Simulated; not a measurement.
Space group Pm-3m (No. 221). a = 4.030 Å, b = 4.030 Å, c = 4.030 Å, α = 90.00°, β = 90.00°, γ = 90.00°
```csv
atom,site,symmetry,x,y,z
Sc,1a,m-3m,0.0000,0.0000,0.0000
F,3d,4/mm.m,0.5000,0.0000,0.0000
```

Equation of state of this ScF₃ structure (not necessarily the ground state), with shape and atoms relaxed at each volume where symmetry leaves them free. These are results of an electronic-structure code, DFT r2SCAN, scalar-relativistic, plane waves, PAW, not measurements.

Settings: cutoff 500 eV, Γ-centred mesh 6×6×6 on the computed 4-atom cell, Gaussian smearing of 0.02 eV; no spin polarisation.

```csv
V (Å³/atom),E − E(largest V) (meV/atom),P (GPa),gap on mesh (eV)
14.403,48.68,16.64,7.68
14.893,5.94,11.41,7.50
15.384,-22.07,6.98,7.33
15.875,-37.51,3.21,7.15
16.366,-42.29,0.00,6.98
16.857,-38.04,-2.72,6.82
17.348,-26.01,-5.05,6.65
18.003,0.00,-7.61,6.44
```

Problem. Fit a third-order Birch–Murnaghan equation to E(V).

Solution. V0 = 16.37 Å³/atom, B0 = 98 GPa, B0' = 4.4.

Cost: 8 runs of about 0.78 core-minutes in all, on Intel Xeon Platinum 8488C (Sapphire Rapids) (shared hosts).